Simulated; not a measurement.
**67Zn fingerprints of the forms of ZnH2O2**

All values are calculated (DFT, PBE, plane waves and PAW, scalar-relativistic, 420 eV cutoff), not measured. Q(67Zn) = 122.0 mb, I = 5/2. The cells come from the Materials Project (computed, not necessarily observed phases), with the atoms as given. Calculated pressures reach 4 GPa in size and forces 0.3 eV/Å in them. Spin–orbit coupling is left out.

Problem. Rank the structures by their largest 67Zn |C_Q|, smallest first.
A.
ZnH2O2
```cif
data_ZnH2O2
_symmetry_space_group_name_H-M 'P2_1'
_symmetry_Int_Tables_number 4
_cell_length_a 4.7990
_cell_length_b 8.8052
_cell_length_c 5.0560
_cell_angle_alpha 90.000
_cell_angle_beta 90.376
_cell_angle_gamma 90.000
loop_
_atom_site_label
_atom_site_type_symbol
_atom_site_symmetry_multiplicity
_atom_site_Wyckoff_symbol
_atom_site_fract_x
_atom_site_fract_y
_atom_site_fract_z
Zn1 Zn 2 a 0.6801 0.6335 0.1400
Zn2 Zn 2 a 0.8138 0.3818 0.6450
H5 H 2 a 0.4807 0.5975 0.6728
H6 H 2 a 0.0054 0.4137 0.1790
H9 H 2 a 0.7220 0.9091 0.1274
H10 H 2 a 0.7863 0.1048 0.6382
O13 O 2 a 0.5495 0.5275 0.8169
O14 O 2 a 0.9378 0.4857 0.3193
O17 O 2 a 0.8739 0.8320 0.0997
O18 O 2 a 0.6314 0.1801 0.6080
```
B.
ZnH2O2
Space group P2_12_12_1 (No. 19); a = 4.7945, b = 5.0422, c = 8.5447 Å.

| site | Wyckoff | site symmetry | x | y | z |
| --- | --- | --- | --- | --- | --- |
| Zn | 4a | 1 | 0.0734 | 0.6449 | 0.1236 |
| H5 | 4a | 1 | 0.2542 | 0.1742 | 0.1549 |
| H9 | 4a | 1 | 0.0377 | 0.6382 | 0.8420 |
| O13 | 4a | 1 | 0.1804 | 0.3146 | 0.2247 |
| O17 | 4a | 1 | 0.8867 | 0.6141 | 0.9203 |

Solution. B (5.89 MHz), A (6.97 MHz).

Of two timed runs behind this (inputs of 20 atoms), the shorter took 42 s of wall time and the longer 75 s, on one thread of Arm Neoverse V1. Launch command: `dft run input.yaml --threads 1 --pin off --max-ram 2560MiB --backend cpu --events-out ev --progress --plain --runs-dir out`. The hosts were shared with other jobs. The program was a development build.
